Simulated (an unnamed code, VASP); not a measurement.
This is a calculation of InAs for the unnamed code.

File input.yaml:

```yaml
crystal:
  lattice:
    - [4.3113997005, 0.0, 0.0]
    - [-2.1556998503, 3.7337816665, 0.0]
    - [0.0, 0.0, 7.08878558]
  atoms:
    - { symbol: In, position: [0.3333333333, 0.6666666667, 0.00058814] }
    - { symbol: In, position: [0.6666666667, 0.3333333333, 0.50058814] }
    - { symbol: As, position: [0.3333333333, 0.6666666667, 0.37491186] }
    - { symbol: As, position: [0.6666666667, 0.3333333333, 0.87491186] }
hamiltonian:
  xc: pbe
  pseudopotentials: { kind: paw }
kpoints:
  mp_grid: { grid: [7, 7, 4] }
scf:
  occupations: { method: gaussian, width: 0.011 }
output:
  forces: true
  stress: true
  eigenvalues: true
```

Potentials or basis: unnamed-code PAW.

Launch:

```sh
$ dft run input.yaml --threads 2 --pin off --max-ram 5632MiB --backend cpu --events-out ev --progress --plain --runs-dir out
```

Task: Translate it to VASP 6.6.1. Potentials there: VASP PAW PBE potentials, release 64 (In_d, As).

Result: As run (the cutoff follows the program's own potentials):

File INCAR:

```
SYSTEM = InAs
ALGO = Normal
EDIFF = 1E-6
ENCUT = 520
GGA = PE
ISIF = 2
ISMEAR = 0
LASPH = .TRUE.
LCHARG = .FALSE.
LREAL = .FALSE.
LWAVE = .FALSE.
NBANDS = 26
NELM = 100
PREC = Accurate
SIGMA = 0.011
```

KPOINTS

```
k-points
0
G
  7 7 4
  0 0 0
```

The input POSCAR:

```
InAs
1.0
    4.3113997005      0.0000000000      0.0000000000
   -2.1556998503      3.7337816665      0.0000000000
    0.0000000000      0.0000000000      7.0887855800
In As
2 2
Direct
    0.3333333333      0.6666666667      0.0005881400
    0.6666666667      0.3333333333      0.5005881400
    0.3333333333      0.6666666667      0.3749118600
    0.6666666667      0.3333333333      0.8749118600
```

Potentials or basis: VASP PAW PBE potentials, release 64 (In_d, As).

Run with:

```sh
$ cat potpaw_PBE.64/In_d/POTCAR potpaw_PBE.64/As/POTCAR > POTCAR
$ mpirun -np 1 vasp_std > vasp.out
```

Both were run:

|  | VASP | unnamed code | unnamed code less VASP |
| --- | --- | --- | --- |
| gap on the k mesh at the Fermi level (eV) | none | none | - |
| pressure (GPa) | 2.0 | 2.0 | -0.06 |
| rms of the force components (eV/Å) | 0.006 | 0.006 | 0.0000 |

Atom by atom the forces differ by 0.000 eV/Å (rms over components). A gap of «none» marks a metal or a gap that the smearing closes. With one functional, cell and mesh, what is left measures potentials, basis and numerics. The two sets of potentials don't hold the same shells in valence.

Caveats: this crystal is a semiconductor, whose small gap the functional closes, so the metal is an error of the method.

Cost of the runs:

- unnamed code: 6.7 s of wall time on 2 threads of an Intel Xeon at 2.5 GHz (Skylake/Cascade Lake), started by `dft run input.yaml --threads 2 --pin off --max-ram 5632MiB --backend cpu --events-out ev --progress --plain --runs-dir out`.

Each run was timed once on a shared host, so it is rough. A time includes anything else that the run computed. The unnamed code was a development build.
